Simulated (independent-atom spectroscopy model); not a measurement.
Calculated for a thin film: kinematic factor at the mean atomic weight, Rutherford cross section in the laboratory frame with L'Ecuyer screening, area = atoms × cross section. Energy loss, isotope splitting and nuclear resonances are left out, resolution is ideal, and atoms about as light as the ion give no peak. Conditions: 2 MeV ⁴He ions, scattering angle 120°.

Problem. Which composition gives this spectrum?

```
energy (keV)  relative intensity
        1423                28.5
        1753                26.5
        1827               100.0
```

In this model the signal per atom, relative to the largest, is 0.0950 for the peak at 1423, 0.530 for the peak at 1753, 1.00 for the peak at 1827.

A. Cs₂ZrCl₁₂
B. Cs₂ZrCl₄
C. Cs₂ZrCl₂
D. Cs₂ZrCl₆

Solution. D. Assignments: 1423 Cl, 1753 Zr, 1827 Cs. Intensity over signal per atom gives Cl 28.5/0.0950 ≈ 300, Zr 26.5/0.530 ≈ 50, Cs 100.0/1.00 ≈ 100, in the ratio 6 : 1 : 2.
